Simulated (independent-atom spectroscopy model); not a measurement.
# Photoelectron survey of LaGeAu

Material: LaGeAu, density 9.647 g/cm³ (from a cell in the Crystallography Open Database). Simulated without chemical shifts from Dirac-Slater cross sections, dipole angular factors and TPP-2M paths; analyser transmission is flat. The TPP-2M gap parameter is set to 0, which shortens the paths if the solid is an insulator. Listed are full shells bound by more than 14 eV, with kinetic energy above 150 eV and area above 1 % of the strongest (a doublet is listed only if both partners pass the cuts on binding and kinetic energy, and then whole if its stronger partner passes 1 %); Auger lines and the 2s levels of N, O and F are left out, and shallow levels are bands in real solids.

Conditions: photon energy 1486.7 eV, 90° between source and analyser.

```
binding energy (eV)  assignment  relative intensity
               16.8    La 5p3/2                 3.4
               19.3    La 5p1/2                 1.7
               29.2    Ge 3d5/2                 5.4
               29.8    Ge 3d3/2                 3.8
               34.3       La 5s                 1.8
               57.2    Au 5p3/2                 7.8
               74.2    Au 5p1/2                 3.3
               83.9    Au 4f7/2                60.3
               87.6    Au 4f5/2                47.4
              102.5    La 4d5/2                25.4
              105.3    La 4d3/2                17.7
              107.2       Au 5s                 3.5
              120.8    Ge 3p3/2                16.4
              124.9    Ge 3p1/2                 8.5
              180.1       Ge 3s                 8.8
              196.0    La 4p3/2                19.5
              205.8    La 4p1/2                 9.3
              274.7       La 4s                 8.0
              335.1    Au 4d5/2                66.8
              353.2    Au 4d3/2                44.3
              546.3    Au 4p3/2                30.1
              642.7    Au 4p1/2                10.1
              762.1       Au 4s                 8.9
              836.0    La 3d5/2               100.0
              853.0    La 3d3/2                67.5
             1128.0    La 3p3/2                31.4
             1209.0    La 3p1/2                12.0
             1217.0    Ge 2p3/2                51.1
             1248.1    Ge 2p1/2                24.4
```
